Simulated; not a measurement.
A run on Hf₂S that went wrong

The input below was meant for crystalline Hf₂S, with PBE, plane waves and PAW.

```yaml
crystal:
  lattice:
    - [3.3742737662, 0.0, 0.0]
    - [-1.6871368831, 2.9222068008, 0.0]
    - [0.0, 0.0, 11.71740703]
  atoms:
    - { symbol: Hf, position: [0.6666666667, 0.3333333333, 0.89981164] }
    - { symbol: Hf, position: [0.3333333333, 0.6666666667, 0.39981164] }
    - { symbol: Hf, position: [0.6666666667, 0.3333333333, 0.60018836] }
    - { symbol: Hf, position: [0.3333333333, 0.6666666667, 0.10018836] }
    - { symbol: S, position: [0.0, 0.0, 0.75] }
    - { symbol: S, position: [0.0, 0.0, 0.25] }
basis:
  ecutwfc: 420
kpoints:
  mp_grid: { grid: [12, 12, 4] }
hamiltonian:
  xc: pbe
scf:
  occupations: { method: gaussian, width: 0.1 }
  n_extra_bands: 0
output:
  forces: true
  stress: true
  eigenvalues: true
```

Command:

```bash
dft run input.yaml --threads 1 --pin off --max-ram 2560MiB --backend cpu --events-out ev --progress --plain --runs-dir out
```

The program printed:

```text
Error: inconsistent input (scf.n_extra_bands, scf.occupations.method): n_bands = 58 leaves no empty band above the 58 bands per channel that the deck's 116 electrons occupy, and the occupations search for the Fermi level (a smearing at a finite width, or tetrahedra): a level found among occupied bands alone can fill a metal as an insulator …
```

**Question.** What is wrong, and how is it cured?

**Answer.** The fault is no empty bands beside a smearing. A smearing spreads electrons over states above the Fermi level, and these must be among the bands solved. The cure is more bands.

Fix:

```diff
 scf:
-  n_extra_bands: 0
```

Result of the mended run: a pressure of 2.19 GPa, a largest force of 0.086 eV/Å, no gap.

The mended run took 31 s on 1 thread of Intel(R) Xeon(R) Platinum 8259CL CPU @ 2.50GHz (Skylake/Cascade Lake), with other jobs on the host, peak memory 0.63 GiB.